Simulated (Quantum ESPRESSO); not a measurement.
# MnSe (Fm-3m) in Quantum ESPRESSO: convergence with k mesh

Aim: find how far k mesh must go before the results for MnSe settle, at PBE. This setting moves, with any that are tied to it; all else stays.

Everything below comes from runs of Quantum ESPRESSO 7.5. Logs are shortened: lines on timing, memory, paths and dates and some standing lists are left out, and cuts for length are marked.

**1. Starting point**

The structure is cubic, space group Fm-3m (No. 225). Conventional cell: a = 5.469 Å, b = 5.469 Å, c = 5.469 Å, α = 90.00°, β = 90.00°, γ = 90.00°. Around Se (site symmetry m-3m) lie 6 Mn at 2.73 Å. Around Mn (site symmetry m-3m) lie 6 Se at 2.73 Å.

The cell is a database's computed one.

**2. With k mesh 1 × 1 × 1**

pw.in

```
&CONTROL
  calculation = 'scf'
  prefix = 'pwscf'
  outdir = './tmp'
  pseudo_dir = './pseudo'
  tprnfor = .true.
  tstress = .true.
  disk_io = 'nowf'
/
&SYSTEM
  ibrav = 0
  nat = 2
  ntyp = 2
  ecutwfc = 96
  nbnd = 26
  occupations = 'smearing'
  smearing = 'gaussian'
  degauss = 0.00734986
  nspin = 2
  starting_magnetization(1) = 0
  starting_magnetization(2) = 0.2667
/
&ELECTRONS
  conv_thr = 4d-10
  electron_maxstep = 120
  mixing_beta = 0.3
/
ATOMIC_SPECIES
Se    78.9710 Se.upf
Mn    54.9380 Mn.upf
CELL_PARAMETERS angstrom
   0.0000000000    2.7342916492    2.7342916492
   2.7342916492    0.0000000000    2.7342916492
   2.7342916492    2.7342916492    0.0000000000
ATOMIC_POSITIONS crystal
Se     0.5000000000    0.5000000000    0.5000000000
Mn     0.0000000000    0.0000000000    0.0000000000
K_POINTS automatic
1 1 1 0 0 0
```

Potentials or basis: PseudoDojo 0.5 SR PBE standard.

Command:

```
> OMP_NUM_THREADS=1 pw.x -in pw.in > pw.out
```

Run time: 9 s. Hardware: 1 thread of Arm Neoverse V1, shared host; peak memory 0.08 GiB.

Results:

| Property | Result |
| --- | --- |
| Free energy | -6252.4870 eV |
| Pressure | 36.1 GPa |
| Net moment | 5.00 μB per cell |
| Absolute moment | 5.00 μB per cell |
| Site moments | Se +0.39; Mn +4.01 μB |
| Valence electrons inside the program's atomic spheres | Se 14.80; Mn 13.36 |

**3. With k mesh 2 × 2 × 2**

pw.in, as its differences from that of step 2:

```diff
@@ -38,2 +38,2 @@
 K_POINTS automatic
-1 1 1 0 0 0
+2 2 2 0 0 0
```

Potentials or basis: PseudoDojo 0.5 SR PBE standard.

Command:

```
> OMP_NUM_THREADS=1 pw.x -in pw.in > pw.out
```

Run time: 17 s. Hardware: 1 thread of Arm Neoverse V1, shared host; peak memory 0.09 GiB.

Results:

```
Free energy                                           : -6262.5551 eV
Pressure                                              : -13.2 GPa
Band gap on the k mesh                                : none (metal or under the smearing width)
Net moment                                            : 3.00 μB per cell
Absolute moment                                       : 3.63 μB per cell
Site moments                                          : Se -0.21; Mn +3.19 μB
Valence electrons inside the program's atomic spheres : Se 14.34; Mn 13.45
```

**4. With k mesh 4 × 4 × 4**

pw.in, as its differences from that of step 3:

```diff
@@ -38,2 +38,2 @@
 K_POINTS automatic
-2 2 2 0 0 0
+4 4 4 0 0 0
```

Command:

```
> OMP_NUM_THREADS=1 pw.x -in pw.in > pw.out
```

Run time: 39 s. Hardware: 1 thread of Arm Neoverse V1, shared host; peak memory 0.11 GiB.

Results:

```
Free energy                                           : -6263.5807 eV
Pressure                                              : -2.1 GPa
Band gap on the k mesh                                : none (metal or under the smearing width)
Net moment                                            : 4.72 μB per cell
Absolute moment                                       : 4.72 μB per cell
Site moments                                          : Se +0.11; Mn +4.30 μB
Valence electrons inside the program's atomic spheres : Se 14.39; Mn 13.37
```

**5. With k mesh 5 × 5 × 5**

pw.in, as its differences from that of step 4:

```diff
@@ -38,2 +38,2 @@
 K_POINTS automatic
-4 4 4 0 0 0
+5 5 5 0 0 0
```

Command:

```
> OMP_NUM_THREADS=1 pw.x -in pw.in > pw.out
```

Run time: 68 s. Hardware: 1 thread of Arm Neoverse V1, shared host; peak memory 0.12 GiB.

What came out:

```
Free energy                                           : -6263.6033 eV
Pressure                                              : -2.4 GPa
Band gap on the k mesh                                : none (metal or under the smearing width)
Net moment                                            : 4.69 μB per cell
Absolute moment                                       : 4.69 μB per cell
Site moments                                          : Se +0.10; Mn +4.29 μB
Valence electrons inside the program's atomic spheres : Se 14.38; Mn 13.37
```

**6. With k mesh 6 × 6 × 6**

pw.in, as its differences from that of step 5:

```diff
@@ -38,2 +38,2 @@
 K_POINTS automatic
-5 5 5 0 0 0
+6 6 6 0 0 0
```

Potentials or basis: PseudoDojo 0.5 SR PBE standard.

Command:

```
> OMP_NUM_THREADS=1 pw.x -in pw.in > pw.out
```

It took 73 s on 1 thread of Arm Neoverse V1, shared host; peak memory 0.14 GiB.

It converged, with:

| Item | Value |
| --- | --- |
| Free energy | -6263.6135 eV |
| Pressure | -2.2 GPa |
| Band gap on the k mesh | none (metal or under the smearing width) |
| Net moment | 4.72 μB per cell |
| Absolute moment | 4.72 μB per cell |
| Site moments | Se +0.11; Mn +4.30 μB |
| Valence electrons inside the program's atomic spheres | Se 14.38; Mn 13.37 |

**7. With k mesh 7 × 7 × 7**

pw.in, as its differences from that of step 6:

```diff
@@ -38,2 +38,2 @@
 K_POINTS automatic
-6 6 6 0 0 0
+7 7 7 0 0 0
```

Command:

```
> OMP_NUM_THREADS=1 pw.x -in pw.in > pw.out
```

Run time: 91 s. Hardware: 1 thread of Arm Neoverse V1, shared host; peak memory 0.15 GiB.

The run converged. Its results:

```yaml
Free_energy: -6263.6195 eV
Pressure: -1.9 GPa
Band_gap_on_the_k_mesh: none (metal or under the smearing width)
Net_moment: 4.76 μB per cell
Absolute_moment: 4.76 μB per cell
Site_moments: Se +0.11; Mn +4.33 μB
Valence_electrons_inside_the_program's_atomic_spheres: Se 14.38; Mn 13.37
```

**8. With k mesh 8 × 8 × 8**

pw.in, as its differences from that of step 7:

```diff
@@ -38,2 +38,2 @@
 K_POINTS automatic
-7 7 7 0 0 0
+8 8 8 0 0 0
```

Command:

```
> OMP_NUM_THREADS=1 pw.x -in pw.in > pw.out
```

Run time: 2.1 min. Hardware: 1 thread of Arm Neoverse V1, shared host; peak memory 0.18 GiB.

Results (log left out):

- Free energy: -6263.6167 eV
- Pressure: -1.9 GPa
- Band gap on the k mesh: none (metal or under the smearing width)
- Net moment: 4.76 μB per cell
- Absolute moment: 4.76 μB per cell
- Site moments: Se +0.11; Mn +4.32 μB
- Valence electrons inside the program's atomic spheres: Se 14.38; Mn 13.37

**9. With k mesh 10 × 10 × 10**

pw.in, as its differences from that of step 8:

```diff
@@ -38,2 +38,2 @@
 K_POINTS automatic
-8 8 8 0 0 0
+10 10 10 0 0 0
```

Potentials or basis: PseudoDojo 0.5 SR PBE standard.

Command:

```
> OMP_NUM_THREADS=1 pw.x -in pw.in > pw.out
```

Run time: 3.5 min. Hardware: 1 thread of Arm Neoverse V1, shared host; peak memory 0.24 GiB.

Results (log left out):

| Property | Result |
| --- | --- |
| Free energy | -6263.6149 eV |
| Pressure | -1.5 GPa |
| Band gap on the k mesh | none (metal or under the smearing width) |
| Net moment | 4.80 μB per cell |
| Absolute moment | 4.80 μB per cell |
| Site moments | Se +0.12; Mn +4.34 μB |
| Valence electrons inside the program's atomic spheres | Se 14.38; Mn 13.36 |

**10. With k mesh 11 × 11 × 11**

pw.in, as its differences from that of step 9:

```diff
@@ -38,2 +38,2 @@
 K_POINTS automatic
-10 10 10 0 0 0
+11 11 11 0 0 0
```

Potentials or basis: PseudoDojo 0.5 SR PBE standard.

Command:

```
> OMP_NUM_THREADS=1 pw.x -in pw.in > pw.out
```

pw.out:

```text
This program is part of the open-source Quantum ESPRESSO suite
     for quantum simulation of materials; please cite
[... 9 lines left out ...]
     --------------------
     sticks:   dense  smooth     PW     G-vecs:    dense   smooth      PW
     Sum        1417    1417    421                35053    35053    5577

     Using Slab Decomposition

     bravais-lattice index     =            0
     lattice parameter (alat)  =       7.3073  a.u.
     unit-cell volume          =     275.9060 (a.u.)^3
     number of atoms/cell      =            2
     number of atomic types    =            2
     number of electrons       =        31.00
     number of Kohn-Sham states=           26
     kinetic-energy cutoff     =      96.0000  Ry
     charge density cutoff     =     384.0000  Ry
     scf convergence threshold =      4.0E-10
     mixing beta               =       0.3000
     number of iterations used =            8  plain     mixing
     Exchange-correlation= PBE
                           (   1   4   3   4   0   0   0)

     celldm(1)=   7.307330  celldm(2)=   0.000000  celldm(3)=   0.000000
     celldm(4)=   0.000000  celldm(5)=   0.000000  celldm(6)=   0.000000

     crystal axes: (cart. coord. in units of alat)
               a(1) = (   0.000000   0.707107   0.707107 )
               a(2) = (   0.707107   0.000000   0.707107 )
               a(3) = (   0.707107   0.707107   0.000000 )

     reciprocal axes: (cart. coord. in units 2 pi/alat)
               b(1) = ( -0.707107  0.707107  0.707107 )
               b(2) = (  0.707107 -0.707107  0.707107 )
               b(3) = (  0.707107  0.707107 -0.707107 )

     PseudoPot. # 1 for Se read from file:
     Se.upf
     Pseudo is Norm-conserving + core correction, Zval = 16.0
     Generated using ONCVPSP code by D. R. Hamann
     Using radial grid of 1214 points,  6 beta functions with:
                l(1) =   0
                l(2) =   0
                l(3) =   1
                l(4) =   1
                l(5) =   2
                l(6) =   2

     PseudoPot. # 2 for Mn read from file:
     Mn.upf
     Pseudo is Norm-conserving + core correction, Zval = 15.0
     Generated using ONCVPSP code by D. R. Hamann
     Using radial grid of 1464 points,  6 beta functions with:
                l(1) =   0
                l(2) =   0
                l(3) =   1
                l(4) =   1
                l(5) =   2
                l(6) =   2

     atomic species   valence    mass     pseudopotential
     Se               16.00    78.97100     Se( 1.00)
     Mn               15.00    54.93800     Mn( 1.00)

     Starting magnetic structure
     atomic species   magnetization
     Se              0.000
     Mn              0.267

     48 Sym. Ops., with inversion, found

   Cartesian axes

     site n.     atom                  positions (alat units)
         1        Se     tau(   1) = (   0.7071068   0.7071068   0.7071068  )
         2        Mn     tau(   2) = (   0.0000000   0.0000000   0.0000000  )

     number of k points=    56  Gaussian smearing, width (Ry)=  0.0073
                       cart. coord. in units 2pi/alat
        k(    1) = (   0.0000000   0.0000000   0.0000000), wk =   0.0007513
        k(    2) = (   0.0642824   0.0642824  -0.0642824), wk =   0.0060105
        k(    3) = (   0.1285649   0.1285649  -0.1285649), wk =   0.0060105
        k(    4) = (   0.1928473   0.1928473  -0.1928473), wk =   0.0060105
        k(    5) = (   0.2571297   0.2571297  -0.2571297), wk =   0.0060105
        k(    6) = (   0.3214122   0.3214122  -0.3214122), wk =   0.0060105
[... 48 lines left out ...]
        k(   55) = (  -0.0642824  -0.4499770   0.7071068), wk =   0.0180316
        k(   56) = (   0.0000000  -0.3856946   0.6428243), wk =   0.0180316

     Dense  grid:    35053 G-vectors     FFT dimensions: (  45,  45,  45)

     Generating pointlists ...
     new r_m :   0.2917 (alat units)  2.1314 (a.u.) for type    1
     new r_m :   0.2917 (alat units)  2.1314 (a.u.) for type    2

     Initial potential from superposition of free atoms

     starting charge      30.9994, renormalised to      31.0000
     Starting wfcs are   19 randomized atomic wfcs +    7 random wfcs

     Self-consistent Calculation

     iteration #  1     ecut=    96.00 Ry     beta= 0.30
     Davidson diagonalization with overlap
     ethr =  1.00E-02,  avg # of iterations =  5.0

     Threshold (ethr) on eigenvalues was too large:
     Diagonalizing with lowered threshold

     Davidson diagonalization with overlap
     ethr =  1.98E-04,  avg # of iterations =  3.1

     total energy              =    -460.34199255 Ry
     estimated scf accuracy    <       0.06154758 Ry

     total magnetization       =     4.46 Bohr mag/cell
     absolute magnetization    =     4.46 Bohr mag/cell

     iteration #  2     ecut=    96.00 Ry     beta= 0.30
     Davidson diagonalization with overlap
     ethr =  1.99E-04,  avg # of iterations =  1.8

     total energy              =    -460.35501086 Ry
     estimated scf accuracy    <       0.02610815 Ry

     total magnetization       =     4.69 Bohr mag/cell
     absolute magnetization    =     4.69 Bohr mag/cell

     iteration #  3     ecut=    96.00 Ry     beta= 0.30
     Davidson diagonalization with overlap
     ethr =  8.42E-05,  avg # of iterations =  1.3

     total energy              =    -460.36482459 Ry
     estimated scf accuracy    <       0.01117690 Ry

     total magnetization       =     4.69 Bohr mag/cell
     absolute magnetization    =     4.69 Bohr mag/cell

     iteration #  4     ecut=    96.00 Ry     beta= 0.30
     Davidson diagonalization with overlap
     ethr =  3.61E-05,  avg # of iterations =  2.3

     total energy              =    -460.36683473 Ry
     estimated scf accuracy    <       0.00064130 Ry

     total magnetization       =     4.77 Bohr mag/cell
     absolute magnetization    =     4.77 Bohr mag/cell

     iteration #  5     ecut=    96.00 Ry     beta= 0.30
     Davidson diagonalization with overlap
     ethr =  2.07E-06,  avg # of iterations =  4.8

     total energy              =    -460.36706624 Ry
     estimated scf accuracy    <       0.00013267 Ry
[... 38 lines left out ...]
     total energy              =    -460.36709467 Ry
     estimated scf accuracy    <       0.00000007 Ry

     total magnetization       =     4.81 Bohr mag/cell
     absolute magnetization    =     4.81 Bohr mag/cell

     iteration # 10     ecut=    96.00 Ry     beta= 0.30
     Davidson diagonalization with overlap
     ethr =  2.23E-10,  avg # of iterations =  2.2

     total energy              =    -460.36709469 Ry
     estimated scf accuracy    <          3.1E-09 Ry

     total magnetization       =     4.81 Bohr mag/cell
     absolute magnetization    =     4.81 Bohr mag/cell

     iteration # 11     ecut=    96.00 Ry     beta= 0.30
     Davidson diagonalization with overlap
     ethr =  1.01E-11,  avg # of iterations =  2.6

     total energy              =    -460.36709469 Ry
     estimated scf accuracy    <          7.3E-09 Ry

     total magnetization       =     4.81 Bohr mag/cell
     absolute magnetization    =     4.81 Bohr mag/cell

     iteration # 12     ecut=    96.00 Ry     beta= 0.30
     Davidson diagonalization with overlap
     ethr =  1.01E-11,  avg # of iterations =  1.6

     Magnetic moment per site  (integrated on atomic sphere of radius R)
     atom   1 (R=0.292)  charge= 14.3850  magn=  0.1240
     atom   2 (R=0.292)  charge= 13.3625  magn=  4.3490

     End of self-consistent calculation

     Number of k-points >= 100: set verbosity='high' to print the bands.

     the Fermi energy is    11.2770 ev

!    total energy              =    -460.36709469 Ry
     estimated scf accuracy    <          7.9E-12 Ry
     smearing contrib. (-TS)   =      -0.00020235 Ry
     internal energy E=F+TS    =    -460.36689233 Ry

     The total energy is F=E-TS. E is the sum of the following terms:
     one-electron contribution =    -241.42382253 Ry
     hartree contribution      =     130.26646296 Ry
     xc contribution           =     -85.19196811 Ry
     ewald contribution        =    -264.01756465 Ry

     total magnetization       =     4.81 Bohr mag/cell
     absolute magnetization    =     4.81 Bohr mag/cell

     convergence has been achieved in  12 iterations

     Forces acting on atoms (cartesian axes, Ry/au):

     atom    1 type  1   force =    -0.00000000   -0.00000000    0.00000000
     atom    2 type  2   force =     0.00000000    0.00000000   -0.00000000

     Total force =     0.000000     Total SCF correction =     0.000000

     Computing stress (Cartesian axis) and pressure

          total   stress  (Ry/bohr**3)                   (kbar)     P=      -14.12
  -0.00009601  -0.00000000  -0.00000000          -14.12       -0.00       -0.00
  -0.00000000  -0.00009601  -0.00000000           -0.00      -14.12       -0.00
  -0.00000000  -0.00000000  -0.00009601           -0.00       -0.00      -14.12

=------------------------------------------------------------------------------=
   JOB DONE.
=------------------------------------------------------------------------------=
```

Run time: 4.2 min. Hardware: 1 thread of Arm Neoverse V1, shared host; peak memory 0.27 GiB.

Results:

```
Free energy                                           : -6263.6134 eV
Pressure                                              : -1.4 GPa
Band gap on the k mesh                                : none (metal or under the smearing width)
Net moment                                            : 4.81 μB per cell
Absolute moment                                       : 4.81 μB per cell
Site moments                                          : Se +0.12; Mn +4.35 μB
Valence electrons inside the program's atomic spheres : Se 14.38; Mn 13.36
```

**11. The series at a glance**

```tsv
k mesh	energy less the tightest run, at zero smearing (meV/atom)	pressure (GPa)	absolute moment (μB)	SCF cycles	CPU time (s)	peak memory (GiB)
1 × 1 × 1	5595.16	36.06	5.00	21	9	0.08
2 × 2 × 2	529.66	-13.25	3.63	14	17	0.09
4 × 4 × 4	16.74	-2.10	4.72	13	39	0.11
5 × 5 × 5	6.42	-2.39	4.69	19	68	0.12
6 × 6 × 6	0.75	-2.18	4.72	12	73	0.14
7 × 7 × 7	-3.12	-1.87	4.76	12	91	0.15
8 × 8 × 8	-1.22	-1.87	4.76	12	130	0.18
10 × 10 × 10	-0.77	-1.52	4.80	12	210	0.24
11 × 11 × 11	0.00	-1.41	4.81	12	250	0.27
```

Against the tightest run, the energy stays within 1 meV/atom from 10 × 10 × 10 on; the absolute moment stays within 0.02 μB from 10 × 10 × 10 on. Not settled before the last step: the pressure (to 0.1 GPa). Meshes of other sizes hit other points, so gaps and Fermi surfaces needn't settle smoothly. The tightest run that finished is the yardstick and may itself not be fully converged.

Caveats: a cell with one magnetic atom can't hold antiferromagnetic order, which such compounds often take; semilocal functionals often make such compounds metallic where correlation or magnetic order opens a gap, which also shifts bond lengths.
